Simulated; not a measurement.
**Pressure against volume in TaRu**

It was relaxed at this level from a cell as deposited in COD.

Method: DFT PBE, scalar-relativistic, plane waves, PAW. Plane waves to 420 eV, an 18×18×16 mesh through Γ for the 2-atom cell and 0.10 eV Gaussian smearing; no spin polarisation.

```cif
data_structure
_symmetry_space_group_name_H-M 'P4/mmm'
_symmetry_Int_Tables_number 123
_cell_length_a 3.0593
_cell_length_b 3.0593
_cell_length_c 3.4162
_cell_angle_alpha 90.000
_cell_angle_beta 90.000
_cell_angle_gamma 90.000
_cell_volume 31.97
loop_
_atom_site_label
_atom_site_type_symbol
_atom_site_symmetry_multiplicity
_atom_site_Wyckoff_symbol
_atom_site_fract_x
_atom_site_fract_y
_atom_site_fract_z
_atom_site_occupancy
Ta1 Ta 1 d 0.50000 0.50000 0.50000 1
Ru1 Ru 1 a 0.00000 0.00000 0.00000 1
```

The cell was set to several volumes, with shape and atoms relaxed at each where symmetry leaves them free. Pressure is positive in compression, and energies count from the lowest row. No row has a gap on its mesh.

| row | V (Å³/atom) | P (GPa) | ΔE (meV/atom) |
| --- | --- | --- | --- |
| 1 | 14.069 | 42.41 | 226.7 |
| 2 | 14.548 | ? | ? |
| 3 | 15.028 | 17.85 | 50.4 |
| 4 | 15.508 | 8.22 | 11.9 |
| 5 | 15.987 | 0.00 | 0.0 |
| 6 | 16.467 | -7.00 | 10.9 |
| 7 | 16.946 | -12.97 | 41.2 |
| 8 | 17.586 | -19.55 | 106.7 |

Q: Find B = −V·ΔP/ΔV from rows 4 and 6 and from rows 1 and 3, and from the two its slope B′ and its value B0 at zero pressure.

A: Rows 4 and 6 give −(15.508 + 16.467)/2 × (-7.00 − (8.22))/(16.467 − 15.508) = 253.7 GPa at a mean pressure of 0.61 GPa. Rows 1 and 3 give −(14.069 + 15.028)/2 × (17.85 − (42.41))/(15.028 − 14.069) = 372.6 GPa at a mean pressure of 30.13 GPa. So B′ = (372.6 − 253.7)/(30.13 − (0.61)) = 4.03 and B0 = 253.7 − 4.03 × (0.61) = 251.2 GPa. A third-order Birch–Murnaghan fit to all the energies gives B0 = 252.5 GPa and B′ = 4.3.

Q: Estimate the pressure and energy of row 2.

A: From row 5, V0 = 15.987 × (1 + (0.00)/251.2) = 15.987 Å³/atom. Murnaghan's form P = (B0/B′)·[(V0/V)^B′ − 1] gives (251.2/4.03) × [(15.987/14.548)^4.03 − 1] = 28.83 GPa; the computed pressure is 29.15 GPa, so the estimate is off by -0.32 GPa. The work of compression from row 3, with the mean of the two pressures, gives ΔE = 50.4 + (28.83 + 17.85)/2 × (15.028 − 14.548)/160.2 × 1000 = 120.3 meV/atom (1 eV/Å³ = 160.2 GPa); the computed value is 120.2 meV/atom.

Spin–orbit coupling, which can matter for Ta, is left out. All volumes keep the k mesh of the relaxed cell. A later test with randomly moved atoms came back to the same energy, though modes that don't fit the test's cell weren't probed.

Wall times with 2 atoms in the input, where recorded: PBE fixed-volume relaxation (7 runs), 46 to 73 s each; PBE cell relaxation, 1.9 min. They ran on one thread of Intel Xeon at 2.7 GHz. Launch command: `dft run input.yaml --threads 1 --pin off --max-ram 2560MiB --backend cpu --events-out ev --progress --plain --runs-dir out`. The times give a sense of scale, and aren't a controlled comparison. The hosts were shared, and the program was a development build.
